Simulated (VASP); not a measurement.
Write the native input for VASP 6.6.1 that does the following.

```yaml
Task: band structure
Functional: TB-mBJ
Potentials_or_basis: VASP PAW PBE potentials, release 64 (Te, Mg)
Cutoff: 520 eV
k_mesh: 7 × 7 × 4
Occupations: fermi-dirac, width 0.05 eV
Spin: no spin polarisation
Further_INCAR_settings: ALGO = Normal; EDIFF = 1e-06; NBANDS = 16
```

The system is MgTe.

```xyz
4
Lattice="4.5200 0.0000 0.0000 -2.2600 3.9144 0.0000 0.0000 0.0000 7.3300" Properties=species:S:1:pos:R:3 pbc="T T T"
Te    2.2600    1.3048    6.4870
Te    0.0000    2.6096    2.8220
Mg    2.2600    1.3048    3.6650
Mg    0.0000    2.6096    0.0000
```

One way to write it, as run:

POSCAR

```
MgTe
1.0
    4.5200000000      0.0000000000      0.0000000000
   -2.2600000000      3.9144348251      0.0000000000
    0.0000000000      0.0000000000      7.3300000000
Te Mg
2 2
Direct
    0.6666666667      0.3333333333      0.8850000000
    0.3333333333      0.6666666667      0.3850000000
    0.6666666667      0.3333333333      0.5000000000
    0.3333333333      0.6666666667      0.0000000000
```

INCAR.step1

```
  PREC = Accurate
  ENCUT = 520
  EDIFF = 1E-5
  ISMEAR = -1
  SIGMA = 0.05
  LREAL = False
  LASPH = True
  NELM = 60
  ALGO = Normal
  ISIF = 2
  LWAVE = True
  LCHARG = False
  NBANDS = 16
  GGA = PE
```

INCAR.step2

```
  PREC = Accurate
  ENCUT = 520
  EDIFF = 1E-6
  ISMEAR = -1
  SIGMA = 0.05
  LREAL = False
  LASPH = True
  NELM = 60
  ALGO = Normal
  ISIF = 2
  LWAVE = False
  LCHARG = False
  METAGGA = MBJ
  NBANDS = 16
  ISTART = 1
```

KPOINTS

```
Automatic mesh
0
Gamma
  7 7 4
```

KPOINTS_OPT

```
path GMKGALHA,LM,KH
10
line-mode
reciprocal
 0.0000000000  0.0000000000  0.0000000000  G
 0.5000000000  0.0000000000  0.0000000000  M

 0.5000000000  0.0000000000  0.0000000000  M
 0.3333333333  0.3333333333  0.0000000000  K

 0.3333333333  0.3333333333  0.0000000000  K
 0.0000000000  0.0000000000  0.0000000000  G

 0.0000000000  0.0000000000  0.0000000000  G
 0.0000000000  0.0000000000  0.5000000000  A

 0.0000000000  0.0000000000  0.5000000000  A
 0.5000000000  0.0000000000  0.5000000000  L

 0.5000000000  0.0000000000  0.5000000000  L
 0.3333333333  0.3333333333  0.5000000000  H

 0.3333333333  0.3333333333  0.5000000000  H
 0.0000000000  0.0000000000  0.5000000000  A

 0.5000000000  0.0000000000  0.5000000000  L
 0.5000000000  0.0000000000  0.0000000000  M

 0.3333333333  0.3333333333  0.0000000000  K
 0.3333333333  0.3333333333  0.5000000000  H
```

Potentials or basis: VASP PAW PBE potentials, release 64 (Te, Mg).

Launch:

```bash
$ cat potpaw_PBE.64/Te/POTCAR potpaw_PBE.64/Mg/POTCAR > POTCAR
$ cp INCAR.step1 INCAR
$ mpirun -np 1 vasp_std > vasp.out
$ cp INCAR.step2 INCAR
$ mpirun -np 1 vasp_std > vasp.out
```

It gave:

```json
{"Band gap on the k mesh": "3.62 eV, direct", "Band gap along the path": "3.62 eV, direct"}
```

Caveat: spin-orbit coupling is left out, which moves the levels of the heavy elements.

Wall time 3.5 min on 1 thread of Intel(R) Xeon(R) Platinum 8488C (Sapphire Rapids), on a shared host, peak memory 0.32 GiB.
